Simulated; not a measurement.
# Field gradients of Sr₃InRhO₆ from run to run

Cell of run 1: a computed structure from the Materials Project (it need not be an observed phase), atoms as given.

Space group R-3c:H (No. 167); a = 9.7392, c = 11.5862 Å, γ = 120.00°.

```csv
site,Wyckoff,site symmetry,x,y,z
Sr,18e,.2,0.6667,0.7021,0.5833
In,6a,32,0.0000,0.0000,0.2500
Rh,6b,-3.,0.0000,0.0000,0.5000
O,36f,1,0.4882,0.8418,0.5520
```

One atom of each set is listed; the run and its k-mesh use a cell of 22 atoms with edges of 6.82, 6.82, 6.82 Å.

Relaxed positions (PBE, cell held):

Sr (0.6667, 0.7010, 0.5833)
In (0.0000, 0.0000, 0.2500)
Rh (0.0000, 0.0000, 0.5000)
O (0.4876, 0.8408, 0.5524)

All runs are DFT with the program (plane waves and PAW, scalar-relativistic unless spin–orbit coupling is named, Γ-centred meshes, Fermi–Dirac smearing where given) in this cell.

Run 1: PBE, atoms as given; 420 eV, 3×3×3 k-points, smearing 0.02 eV.
Run 2: PBE, atoms relaxed; 420 eV, 3×3×3 k-points, smearing 0.02 eV.
Run 3: r2SCAN, at the relaxed atoms; 500 eV, 3×3×3 k-points, smearing 0.02 eV.
Run 4: LDA, at the relaxed atoms; 420 eV, 3×3×3 k-points, smearing 0.02 eV.

```
run  Sr V_zz (η)   In V_zz (η)  Rh V_zz (η)    O V_zz (η)
  1  4.09 (0.06)  -8.61 (0.00)  3.86 (0.00)  -6.55 (0.83)
  2            ?             ?            ?             ?
  3  4.10 (0.01)  -8.82 (0.00)  3.28 (0.00)  -6.39 (0.82)
  4  3.94 (0.10)  -8.62 (0.00)  4.32 (0.00)  -6.46 (0.82)
```

V_zz in 10²¹ V/m².

(1) Estimate the row of run 2.

## Answers

(1) Sr: 4.08 (0.10); In: -8.74 (0.00); Rh: 3.94 (0.00); O: -6.47 (0.83). It lies nearest to run 1, from whose tensors on these sites it differs by 0.15 at most (largest principal value of the difference, on O). Taken one at a time, the functional (between the two that differ most) moves the tensors on these sites by up to 1.04 (largest principal value of the change, on Rh), the positions of the atoms (as given or relaxed) by 0.15 (O).

Without spin–orbit coupling (the program notes it for In, Rh and Sr) the gradients can shift by some per cent, and by up to a factor of two, as the program warns. With these PAW files V_zz is typically within 2 to 3 % of all-electron values, but misses above 10 % occur on Rh. In run 4 the atoms aren't at the calculated equilibrium (largest force 0.46 eV/Å). The cell isn't the equilibrium one in run 4 (calculated pressure -11 GPa), and the entry's cell may itself be off.

Time and hardware: 4 timed runs behind this (inputs of 22 atoms) took 15 to 38 s of wall time each, on one thread of Intel Xeon 6975P-C (Granite Rapids). Launch command: `dft run input.yaml --threads 1 --pin off --max-ram 2560MiB --backend cpu --events-out ev --progress --plain --runs-dir out`. The hosts were shared with other jobs. The program was a development build.
